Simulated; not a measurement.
## Relaxed lattice of InGaP$_{2}$ against the functional

Method: plane-wave DFT with PAW (420 eV, 500 eV for r²SCAN). Each run relaxes cell and atoms to zero pressure from this start:

```cif
data_structure
_symmetry_space_group_name_H-M 'P 1'
_symmetry_Int_Tables_number 1
_cell_length_a 7.0353
_cell_length_b 7.0353
_cell_length_c 7.0353
_cell_angle_alpha 33.497
_cell_angle_beta 33.497
_cell_angle_gamma 33.497
_cell_volume 94.46
loop_
_atom_site_label
_atom_site_type_symbol
_atom_site_fract_x
_atom_site_fract_y
_atom_site_fract_z
_atom_site_occupancy
In1 In 0.50025 0.50025 0.50025 1
Ga1 Ga 0.00022 0.00022 0.00022 1
P1 P 0.11958 0.11958 0.11958 1
P2 P 0.62996 0.62996 0.62996 1
```

- Γ-centred k-mesh: 12×12×12
- occupation rule: Gaussian smearing, 0.02 eV
- spin treatment: unpolarised

Lengths are those of the conventional cell, space group R3m.

| functional | a (Å) | c (Å) | volume (Å³/atom) | gap on mesh (eV) |
| --- | --- | --- | --- | --- |
| PBEsol | 3.999 | 19.686 | 22.72 | 0.66 |
| PBE | 4.053 | 19.936 | 23.64 | 0.53 |
| r2SCAN | 4.014 | 19.765 | 22.98 | 1.08 |

What does LDA give?

It gives:

```
functional a (Å) c (Å) volume (Å³/atom) gap on mesh (eV)
       LDA  3.964  19.517             22.13              0.68
```

Cost: 4 runs of about 16 core-minutes in all, on Intel Xeon Platinum 8259CL (Skylake/Cascade Lake) (shared hosts).